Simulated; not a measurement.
## BiAu$_{2}$ at several levels of theory

One geometry, relaxed with PBE, and single points on it; plane waves with PAW potentials, scalar-relativistic unless the row names spin-orbit coupling. No spin polarisation. Meshes are on the primitive cell of 6 atoms. Gaps are the least over mesh and band path; pressure is positive in compression. Smearing is Gaussian, 0.10 eV.

```
Bi Au
1.0
     0.00000    4.04249    4.04249
     4.04249    0.00000    4.04249
     4.04249    4.04249    0.00000
Bi Au
2 4
Direct
  0.00000 0.00000 0.00000
  0.25000 0.25000 0.25000
  0.62500 0.62500 0.62500
  0.12500 0.62500 0.62500
  0.62500 0.62500 0.12500
  0.62500 0.12500 0.62500
```

```tsv
level	cutoff (eV)	k mesh	gap (eV)	pressure (GPa)	rough cost with bands (core-min)
PBE	420	8×8×8	0	0.0	1.5
r2SCAN	500	8×8×8	0	-2.3	2.6
PBE with spin-orbit coupling	420	8×8×8	0	0.0	7
PBEsol	420	8×8×8	0	-5.6	1.6
```

Spin-orbit coupling is left out except in a row that names it, which matters for the bands of heavy elements.

Hardware for the timed runs behind this: 2 threads of Arm Neoverse V1. The hosts were shared, and the program was a development build.
